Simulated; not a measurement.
Runs of the program on PtAu. Symmetry: R-3m, No. 166, trigonal system. The conventional cell has a = 2.819 Å, b = 2.819 Å, c = 14.260 Å, α = 90.00°, β = 90.00°, γ = 120.00°. Au (site symmetry -3m) has 6 Au at 2.82 Å and 6 Pt at 2.88 Å as nearest neighbours. Around Pt (site symmetry -3m) lie 6 Pt at 2.82 Å and 6 Au at 2.88 Å. The cell comes from a database or a generator and needn't be the stable form of this composition.

| task | level | spin | cell | k mesh | gap on the mesh (eV) | pressure (GPa) | relaxed volume (Å³/atom) |
| --- | --- | --- | --- | --- | --- | --- | --- |
| single point | PBE0 | off | as given | 6 × 6 × 6 | none | -1.2 | - |
| single point | PBE0 | SOC, no magnetisation | as given | 5 × 5 × 5 | none | -1.5 | - |
| single point | PBEsol0 | off | as given | 6 × 6 × 6 | none | (b) | - |
| relaxation of cell and atoms | PBEsol0 | off | relaxed | 6 × 6 × 6 | none | 0.0 | 15.75 |
| relaxation of cell and atoms | HSEsol | off | relaxed | 6 × 6 × 6 | none | 0.0 | (a) |

Alike in all rows: potentials or basis built-in PAW; cutoff (eV) 420; smearing fermi-dirac 0.05 eV; the mesh is coarse, so values aren't converged.

**Question.** Fill in the values left out.

**Answer.** (a) 15.73; (b) -7.8.

Caveats: all runs use coarse meshes; the PAW data sets come from PBE, with cores solved anew for the run's functional, which leaves a small shift of forces and pressure; the thresholds are loose for stress (some runs); the plane-wave basis is chosen anew once the cell has moved, so the energies of steps on either side of that aren't comparable (some runs).

A k mesh can miss the band edges, and rows without SOC leave out spin-orbit coupling on Au, Pt.

A gap of «none» marks a metal or a gap under the smearing width.

Wall-clock times with 2 atoms in the input: PBEsol0 single point, 27 s; PBE0 single point, 38 s; PBE0 single point with spin-orbit coupling, 74 s; PBEsol0 cell relaxation, 89 s; HSEsol cell relaxation, 2.6 min. They ran on one NVIDIA H100 GPU, with 2 threads of AMD EPYC 7R13 (Zen 3). Each time covers all that its run computed. The hosts were shared with other jobs. The program was a development build.
